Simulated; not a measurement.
TiSe2:

```
Se Ti
1.0
     3.53600    0.00000    0.00000
    -1.76800    3.06227    0.00000
     0.00000    0.00000    6.00400
Se Ti
2 1
Direct
  0.66667 0.33333 0.74480
  0.33333 0.66667 0.25520
  0.00000 0.00000 0.00000
```

Program: an electronic-structure code. Alike in all runs: potentials or basis built-in PAW; cell as given; k mesh 9 × 9 × 5; smearing fermi-dirac 0.05 eV.

Q: Order these runs on this cell by their pressure, lowest first.
A. level PBEsol; spin off; cutoff (eV) 420
B. level LDA; spin SOC, no magnetisation; cutoff (eV) 420; points for each segment of the path 14
C. level PBE; spin off; cutoff (eV) 300

A: B (-4.8 GPa), A (-2.3 GPa), C (1.4 GPa).

Caveats: this functional lacks dispersion, which binds the layers, so the pressure and a relaxed spacing across them are unreliable (some runs); the PAW data sets come from PBE, with cores solved anew for the run's functional, which leaves a small shift of forces and pressure (some runs); the pressure holds a Pulay correction of +4.7 GPa for the finite cutoff (some runs); the cutoff lies under the one recommended for these potentials (some runs).

Time and hardware: 3 timed runs behind this (inputs of 3 atoms) took 1.6 to 81 s of wall time each, on 2 threads of Arm Neoverse V1. Of these: PBE single point, 1.6 s; LDA band structure with spin-orbit coupling, 81 s. The times give a sense of scale, and aren't a controlled comparison. The hosts were shared with other jobs. The program was a development build.
